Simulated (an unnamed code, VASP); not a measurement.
This is a calculation of Fe for the unnamed code.

File input.yaml:

```yaml
crystal:
  lattice:
    - [-1.4135427549, 1.4135427549, 1.4135427549]
    - [1.4135427549, -1.4135427549, 1.4135427549]
    - [1.4135427549, 1.4135427549, -1.4135427549]
  atoms:
    - { symbol: Fe, position: [0.0, 0.0, 0.0], spin: 3.0 }
hamiltonian:
  xc: lda
  pseudopotentials: { kind: paw }
magnetization:
  spin_polarized: true
kpoints:
  mp_grid: { grid: [13, 13, 13] }
scf:
  occupations: { method: fermi_dirac, width: 0.05 }
output:
  forces: true
  stress: true
  eigenvalues: true
```

Potentials or basis: unnamed-code PAW.

The run is started by

```bash
$ dft run input.yaml --threads 2 --pin off --max-ram 5632MiB --backend cpu --events-out ev --progress --plain --runs-dir out
```

Set up the same calculation for VASP 6.6.1. Potentials there: VASP PAW LDA potentials, release 64 (Fe).

As run (the cutoff follows the program's own potentials):

Contents of INCAR:

```
PREC = Accurate
ENCUT = 520
EDIFF = 1E-6
ISMEAR = -1
SIGMA = 0.05
LREAL = F
LASPH = T
NELM = 150
ALGO = Normal
ISIF = 2
LWAVE = F
LCHARG = T
ISPIN = 2
MAGMOM = 3
LORBIT = 11
LMAXMIX = 4
GGA = CA
LELF = T
LVHAR = T
NBANDS = 14
```

Contents of KPOINTS:

```
Automatic mesh
0
Gamma
  13 13 13
```

File POSCAR:

```
Fe
1.0
   -1.4135427549      1.4135427549      1.4135427549
    1.4135427549     -1.4135427549      1.4135427549
    1.4135427549      1.4135427549     -1.4135427549
Fe
1
Direct
    0.0000000000      0.0000000000      0.0000000000
```

Potentials or basis: VASP PAW LDA potentials, release 64 (Fe).

The run is started by

```bash
$ cat potpaw_LDA.64/Fe/POTCAR > POTCAR
$ mpirun -np 1 vasp_std > vasp.out
```

Both were run:

|  | VASP | unnamed code | unnamed code less VASP |
| --- | --- | --- | --- |
| gap on the k mesh at the Fermi level (eV) | none | none | - |
| pressure (GPa) | -18.3 | -17.6 | +0.72 |
| net moment per atom (μB) | 2.06 | 2.09 | +0.033 |
| size of the moment on the site where the two differ most (μB) | 2.04 | 2.11 | +0.071 |

Site moments also hang on the region over which each program counts them. A gap of «none» marks a metal or a gap that the smearing closes. The two sets of potentials don't hold the same shells in valence.

Caveats: so large a pressure means that the cell lies far from this level's equilibrium, or that cutoff or potentials fall short (VASP); the PAW data sets come from PBE, with cores solved anew for the run's functional, which leaves a small shift of forces and pressure (unnamed code).

Time and hardware:

|  | unnamed code | VASP |
| --- | --- | --- |
| wall time | 0.81 s | not given |
| run on | 2 threads | 1 core |
| processor | Intel Xeon 6975P-C (Granite Rapids) | AMD EPYC 9R45 (Zen 5) |
| launch command | `dft run input.yaml --threads 2 --pin off --max-ram 5632MiB --backend cpu --events-out ev --progress --plain --runs-dir out` | `mpirun -np 1 vasp_std > vasp.out` |

Each run was timed once on a shared host, so it is rough. A time includes anything else that the run computed. The unnamed code was a development build.
